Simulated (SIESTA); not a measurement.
Ta2Se3:

```
Ta Se
1.0
     6.62382    0.00000    0.00000
     0.00000    3.42564    0.00000
    -2.31508    0.00000    8.98224
Ta Se
4 6
Direct
  0.67529 0.25000 0.99901
  0.32471 0.75000 0.00099
  0.88690 0.25000 0.36702
  0.11310 0.75000 0.63298
  0.52438 0.75000 0.79504
  0.47562 0.25000 0.20496
  0.03267 0.25000 0.84230
  0.96733 0.75000 0.15770
  0.27164 0.25000 0.48806
  0.72836 0.75000 0.51194
```

The cell comes from a database or a generator and needn't be the stable form of this composition.

- Program: SIESTA 5.4.2
- Task: single point
- Functional: PBEsol
- Potentials or basis: PseudoDojo 0.4 standard (PBEsol files)
- Basis: DZP (energy shift 0.003 Ry; two zetas on semicore shells)
- Grid cutoff: 800 Ry
- Energy shift: 0.003 Ry
- k mesh: 4 × 8 × 3
- Occupations: fermi-dirac, width 0.05 eV
- Spin: no spin polarisation

On this cell: pressure -0.9 GPa; largest force 0.733 eV/Å; band gap on the k mesh none (metal or under the smearing width).

The same run follows on a disturbed copy (atoms moved at random, drawn with an rms of 0.05 Å):

```xyz
10
Lattice="6.6238 0.0000 0.0000 0.0000 3.4256 0.0000 -2.3151 0.0000 8.9822" Properties=species:S:1:pos:R:3 pbc="T T T"
Ta    2.1561    0.8432    8.9857
Ta    2.1220    2.4980   -0.0138
Ta    4.9930    0.8074    3.3182
Ta   -0.7164    2.6198    5.6795
Se    1.6325    2.5949    7.1887
Se    2.7271    0.8488    1.8654
Se   -1.7380    0.8834    7.6048
Se    6.0602    2.5981    1.3826
Se    0.6840    0.8826    4.3703
Se    3.6561    2.6050    4.6209
```

What does the disturbed cell give?

The energy (extrapolated to zero smearing) moves by +18.1 meV/atom; pressure -0.3 GPa; largest force 1.516 eV/Å; band gap on the k mesh none (metal or under the smearing width).

Forces on the atoms (eV/Å):
```
Ta   0.711  0.417  0.208
Ta  -0.252  0.785  1.027
Ta   0.888  0.809 -0.870
Ta   0.487 -0.342  0.574
Se   0.137 -0.296 -1.361
Se  -0.638 -0.302  0.133
Se  -0.276 -0.324 -0.460
Se  -0.004 -0.260  0.374
Se   0.264  0.074 -0.121
Se  -1.317 -0.564  0.496
```

Stress tensor (GPa, compression positive):
```
 0.39  0.84 -1.01
 0.84 -1.59 -0.51
-1.01 -0.51  0.21
```

Caveats: short orbitals over semicore shells can move pressures by several GPa; the basis of atomic orbitals isn't converged, which shifts pressures, moduli and gaps.

Time and hardware: of two timed runs behind this (PBEsol single point; inputs of 10 atoms), the shorter took 3.9 min of wall time and the longer 4.1 min, on one thread of Arm Neoverse V2. Launch command: `siesta Ta2Se3.fdf > Ta2Se3.out 2>&1`. The hosts were shared with other jobs, which can slow a run.
